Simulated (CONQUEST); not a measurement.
Runs of CONQUEST 1.3 on InAs. Symmetry: F-43m, No. 216, cubic system. The conventional cell has a = 6.036 Å, b = 6.036 Å, c = 6.036 Å, α = 90.00°, β = 90.00°, γ = 90.00°. Around In (site symmetry -43m) lie 4 As at 2.61 Å. As (site symmetry -43m) is surrounded by 4 In at 2.61 Å. 

| task | potentials or basis | k mesh | gap on the mesh (eV) | pressure (GPa) |
| --- | --- | --- | --- | --- |
| single point | PseudoDojo NC PBE, DZP, grid cutoff 120 Ha | 6 × 6 × 5 | none | 4.8 |
| single point | PseudoDojo NC PBE, SZ, grid cutoff 120 Ha | 6 × 6 × 5 | 0.14 | (a) |
| single point | PseudoDojo NC PBE, SZP, grid cutoff 120 Ha | 5 × 5 × 3 | 0.18 | 7.0 |
| single point | PseudoDojo NC PBE, SZP, grid cutoff 120 Ha | 6 × 6 × 5 | 0.18 | 7.0 |

Alike in all rows: level PBE; no spin polarisation; cell as given; smearing fermi-dirac 0.05 eV.

**Question.** Fill in the values left out.

**Answer.** (a) 7.9.

Caveats: the basis of atomic orbitals isn't converged, which shifts pressures, moduli and gaps; the box holds several primitive cells, so bands are folded and the points are those of the box's own zone (some runs); the atomic basis is small (some runs); spin-orbit coupling is left out, which moves the levels of the heavy elements (some runs); an odd mesh through Γ misses points on the zone boundary, where band edges often lie (some runs); the run breaks the cell's symmetry a little (some runs).

A k mesh can miss the band edges, and the runs leave out spin-orbit coupling on As, In.

A gap of «none» marks a metal or a gap under the smearing width.

Timing: 4 timed runs behind this (PBE single point) took 18 to 55 s of wall time each, on one thread of Intel Xeon 6975P-C (Granite Rapids) or Intel Xeon Platinum 8488C (Sapphire Rapids). Launch command: `Conquest`. The hosts were shared, so the times are rough.
